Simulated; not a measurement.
# What is wrong with this input? (Ca)

The input below was meant for crystalline Ca, with PBE, plane waves and PAW.

```yaml
crystal:
  lattice:
    - [1.971275995, -3.39549018, 0.0]
    - [1.971275995, 3.39549018, 0.0]
    - [0.0, 0.0, 6.50911174]
  atoms:
    - { symbol: Ca, position: [0.8355866, 0.1644134, 0.25] }
    - { symbol: Ca, position: [0.1644134, 0.8355866, 0.75] }
basis:
  ecutwfc: 420
kpoints:
  mp_grid: { grid: [12, 12, 8] }
hamiltonian:
  xc: pbe
scf:
  occupations: { method: gaussian, width: 0.1 }
  n_extra_bands: 0
output:
  forces: true
  stress: true
  eigenvalues: true
```

The program printed:

```text
Error: inconsistent input (scf.n_extra_bands, scf.occupations.method): n_bands = 10 leaves no empty band above the 10 bands per channel that the deck's 20 electrons occupy, and the occupations search for the Fermi level (a smearing at a finite width, or tetrahedra): a level found among occupied bands alone can fill a metal as an insulator …
```

Question: What is wrong, and how is it cured?

Answer: The fault is no empty bands beside a smearing. A smearing spreads electrons over states above the Fermi level, and these must be among the bands solved. The cure is more bands.

The change to the input:

```diff
 scf:
-  n_extra_bands: 0
```

The mended run converges, with a pressure of -0.47 GPa, a largest force of 0.016 eV/Å, no gap.

This form isn't the element's structure at ambient conditions.